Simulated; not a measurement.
# TiS under changes of volume

One of the cells (14.870 Å³/atom); the others are scaled copies at fixed shape and fractional positions:

```
CELL_PARAMETERS angstrom
3.26717 0.00000 0.00000
-1.63359 2.82945 0.00000
0.00000 0.00000 3.21706
ATOMIC_POSITIONS crystal
Ti 0.66667 0.33333 0.00000
S 0.00000 0.00000 0.50000
```

The cell comes from a database or a generator and needn't be the stable form of this composition.

- Program: an electronic-structure code
- Functional: LDA
- Potentials or basis: all-electron LAPW, scalar-relativistic
- Cutoff: 244 eV (chosen from the basis error)
- Basis error allowed: 0.001 eV/atom
- k mesh: 9 × 9 × 8
- Occupations: fermi-dirac, width 0.05 eV
- Spin: no spin polarisation

| volume (Å³/atom) | energy over the lowest point (meV/atom) | pressure (GPa) |
| --- | --- | --- |
| 13.978 | 0.00 | 0.0 |
| 14.275 | 3.18 | -3.4 |
| 14.572 | 12.35 | -6.4 |
| 14.870 | 26.86 | -9.1 |
| 15.167 | 46.15 | -11.6 |
| 15.465 | 69.67 | -13.7 |
| 15.762 | ? | ? |

What does the run at 15.762 Å³/atom give?

Energy over the lowest point 96.98 meV/atom; pressure -15.6 GPa.

Worked out: A Birch-Murnaghan fit of order 3 (a polynomial in V^(-2/3)) to the other rows has its minimum at 13.98 Å³/atom with B0 = V·E''(V) = 170 GPa and B' = 4.5 at fixed shape and positions, which overstates the stiffness. It gives 96.90 meV/atom at 15.762 Å³/atom, against the run's 96.98, and -dE/dV = -15.6 GPa, against -15.6.

Energies are extrapolated to zero smearing.

Cost: 7 timed runs behind this (LDA single point; inputs of 2 atoms) needed 14 to 15 s of wall time each (median 15 s), on one thread of Arm Neoverse V1. Launch command: `dft run input.yaml --threads 1 --pin off --max-ram 3072MiB --backend cpu --events-out ev --progress --plain --runs-dir out`. The hosts were shared, and the program was a development build.
